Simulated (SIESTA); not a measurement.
The system is ZnCdSeS.

```
CELL_PARAMETERS angstrom
4.10752 0.00000 0.00000
-2.05376 3.55722 0.00000
0.00000 0.00000 6.82765
ATOMIC_POSITIONS crystal
Cd 0.00000 0.00000 0.51697
Se 0.33333 0.66667 0.35357
Zn 0.33333 0.66667 0.98950
S 0.00000 0.00000 0.89196
```

The cell comes from a database or a generator and needn't be the stable form of this composition.

| Property | Result |
| --- | --- |
| Program | SIESTA 5.4.2 |
| Task | single point |
| Functional | PBE |
| Potentials or basis | PseudoDojo 0.4 standard (PBE files) |
| Basis | DZP (energy shift 0.003 Ry; two zetas on semicore shells) |
| Grid cutoff | 800 Ry |
| Energy shift | 0.003 Ry |
| k mesh | 8 × 8 × 4 |
| Occupations | fermi-dirac, width 0.05 eV |
| Spin | no spin polarisation |

On this cell: pressure -0.1 GPa; largest force 0.083 eV/Å; band gap on the k mesh 0.75 eV, direct.

The same run follows on a disturbed copy (atoms moved at random, drawn with an rms of 0.05 Å):

```
Cd Se Zn S
1.0
     4.10752    0.00000    0.00000
    -2.05376    3.55722    0.00000
     0.00000    0.00000    6.82765
Cd Se Zn S
1 1 1 1
Direct
  0.99443 0.99756 0.51566
  0.33883 0.65544 0.34964
  0.33249 0.67031 0.98851
  0.00869 0.01029 0.89016
```

Question: What does the disturbed cell give?

Answer: The energy moves by +4.9 meV/atom; pressure -0.1 GPa; largest force 0.432 eV/Å; band gap on the k mesh 0.72 eV, direct.

Forces in eV/Å, atoms in the order of the input:
```
Cd   0.315 -0.146 -0.006
Se  -0.332  0.187  0.204
Zn   0.093  0.086 -0.156
S   -0.075 -0.127 -0.040
```

Stress tensor (GPa, compression positive):
```
-0.84  0.67  0.57
 0.67  0.24 -0.12
 0.57 -0.12  0.38
```

Caveats: short orbitals over semicore shells can move pressures by several GPa; the valence orbitals were made in a potential fitted to the semicore shell under them, which widens gaps by tenths of an eV or more; the basis of atomic orbitals isn't converged, which shifts pressures, moduli and gaps.

Time and hardware: of two timed runs behind this (PBE single point; inputs of 4 atoms), the shorter took 71 s of wall time and the longer 75 s, on one thread of Arm Neoverse V2. Launch command: `siesta ZnCdSeS.fdf > ZnCdSeS.out 2>&1`. The hosts were shared with other jobs, which can slow a run.
